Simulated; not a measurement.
CaF2:

```xyz
3
Lattice="3.7496 0.0000 0.0000 0.0000 3.7496 0.0000 0.0000 0.0000 3.0229" Properties=species:S:1:pos:R:3 pbc="T T T"
Ca    0.0000    0.0000    1.5114
F     1.8748    0.0000    0.0000
F     0.0000    1.8748    0.0000
```

The cell comes from a database or a generator and needn't be the stable form of this composition.

Base run:

* Program: an electronic-structure code
* Functional: PBEsol
* Potentials or basis: all-electron LAPW, scalar-relativistic
* Cutoff: 232 eV
* Density cutoff: 929 eV
* Basis error allowed: 0.002 eV/atom
* k mesh: 7 × 7 × 9
* Occupations: fermi-dirac, width 0.05 eV
* Spin: no spin polarisation

Its results: band gap on the k mesh 5.10 eV, indirect (least direct gap 5.64 eV); pressure -3.9 GPa.

Problem. The run is repeated on the same cell with these changes: functional from PBEsol to LDA. What comes out?

Solution. Band gap on the k mesh 4.96 eV, indirect (least direct gap 5.51 eV); pressure -8.1 GPa.

LDA binds more tightly than PBEsol, so the same cell stands under less pressure.

A k mesh can miss the band edges.

Not every run made on this cell is shown here.

Wall-clock times with 3 atoms in the input: LDA band structure, 6.3 s; PBEsol band structure, 6.5 s. They ran on 2 threads of Arm Neoverse V2. This isn't a like-for-like benchmark. The hosts were shared, so the times are rough. The program was a development build.
